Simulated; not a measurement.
ZnS: stiffness from a series of strains

```xyz
4
Lattice="3.8110 0.0000 0.0000 -1.9055 3.3004 0.0000 0.0000 0.0000 6.2340" Properties=species:S:1:pos:R:3 pbc="T T T"
Zn    0.0000    2.2003    0.0000
Zn    1.9055    1.1001    3.1170
S     0.0000    2.2003    2.4001
S     1.9055    1.1001    5.5171
```

Atoms are numbered in the order listed.

The cell is COD entry 9008878, as deposited and not checked against the literature; nothing was relaxed. It differs from other determinations.

The calculation used DFT, PBEsol, all-electron LAPW, scalar-relativistic.

Sampling and basis: a Γ-centred 8×8×5 k mesh, Fermi–Dirac smearing of 0.03 eV, basis error target 1 meV/atom, no spin polarisation.

The strain is applied along the Cartesian axes of the cell as listed (γ is the engineering shear, twice εxy = εyz = εzx). Fractional coordinates are held (clamped ions).

σ is the change of stress from the unstrained cell, whose pressure is -1.28 GPa (positive in compression); in σ tension is positive, so slopes are stress–strain coefficients at that pressure.

Only quantities that a quadratic follows smoothly over the whole series are listed; rougher ones are left out.

```
      γ  σxy (GPa)  σyz (GPa)
-0.0300      -1.77      -1.11
-0.0200      -1.17      -0.74
-0.0100      -0.58      -0.37
 0.0000       0.00       0.00
 0.0200       1.15       0.72
 0.0300       1.72       1.08
```

(1) Fit the series and read off the stiffness at zero strain.

(2) One run, at γ = 0.0100, is withheld. Predict its row.

Answers

(1) Least-squares fits y = p0 + p1 x + p2 x² to the rows give σxy (GPa): p1 = 58.1, p2 = -30; σyz (GPa): p1 = 36.5, p2 = -15.

(2) The fits give 0.58, 0.36; the run gave 0.58, 0.36.

Cost: 7 timed runs behind this (inputs of 4 atoms) took 27 s to 5 min of wall time each (median 3.4 min), on one thread of various AMD EPYC, Arm Neoverse and Intel Xeon processors. Launch command: `dft run input.yaml --threads 1 --pin off --max-ram 6144MiB --backend cpu --events-out ev --progress --plain --runs-dir out`. The hosts were shared, so the times are rough. The program was a development build.
